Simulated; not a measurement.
# Ca₅P₈ — ⁴³Ca NMR of the central transition

Cell: a computed structure from the Materials Project (it need not be an observed phase).

Space group C2/m (No. 12); a = 6.9146, b = 11.9011, c = 7.4959 Å, β = 108.15°.

```
site  Wyckoff  site symmetry       x       y       z
 Ca1       2d            2/m  0.5000  0.0000  0.5000
 Ca2       4h              2  0.5000  0.6754  0.5000
 Ca4       4g              2  0.5000  0.1654  0.0000
  P6       4i              m  0.2207  0.0000  0.7579
  P8       8j              1  0.7692  0.1520  0.7603
 P12       4i              m  0.9478  0.0000  0.8370
```

One atom of each set is listed; the run and its k-mesh use a cell of 13 atoms with edges of 6.88, 6.88, 7.50 Å.

Level of theory: DFT, PBE, plane waves and PAW, scalar-relativistic, 420 eV cutoff, Γ-centred 6×6×5 k-points, Fermi–Dirac smearing 0.05 eV.

⁴³Ca has I = 7/2 and Q = -40.80 mb (Pyykkö 2018); at 18.8 T its Larmor frequency is ν₀ = 53.9 MHz. Only the quadrupole interaction is simulated: positions count from each site's isotropic chemical shift, and J coupling is left out, as are shift anisotropy and dipolar coupling, which fast spinning averages.

(1) What does the ⁴³Ca spectrum (fast magic-angle spinning) show for each site?

## Answers

(1) 

| site | first shell | C_Q (MHz) | η | P_Q (MHz) | δ_QIS (ppm) | breadth (kHz) |
| --- | --- | --- | --- | --- | --- | --- |
| Ca1 | 8 P at 2.88–3.33 Å | -4.15 | 0.08 | 4.15 | -15.1 | 1.79 |
| Ca2 | 8 P at 2.89–3.38 Å | 2.10 | 0.02 | 2.10 | -3.85 | 0.448 |
| Ca4 | 6 P at 2.95–2.97 Å | -0.178 | 0.03 | 0.178 | -0.0278 | 0.00325 |

δ_QIS = −(ν_Q²/30ν₀²)[I(I+1) − 3/4](1 + η²/3) × 10⁶ ppm with ν_Q = 3|C_Q|/[2I(2I−1)]; it falls as 1/B₀² in ppm, and the breadth as 1/B₀ in kHz.

The largest force is 0.3 eV/Å, so the atoms aren't at the calculated equilibrium and relaxing them would move these values.

Time and hardware: the run behind this (13 atoms in its input) took 90 s on one thread of Arm Neoverse V1. Command: `dft run input.yaml --threads 1 --pin off --max-ram 2560MiB --backend cpu --events-out ev --progress --plain --runs-dir out`. The host was shared, so the time is rough. The program was a development build.
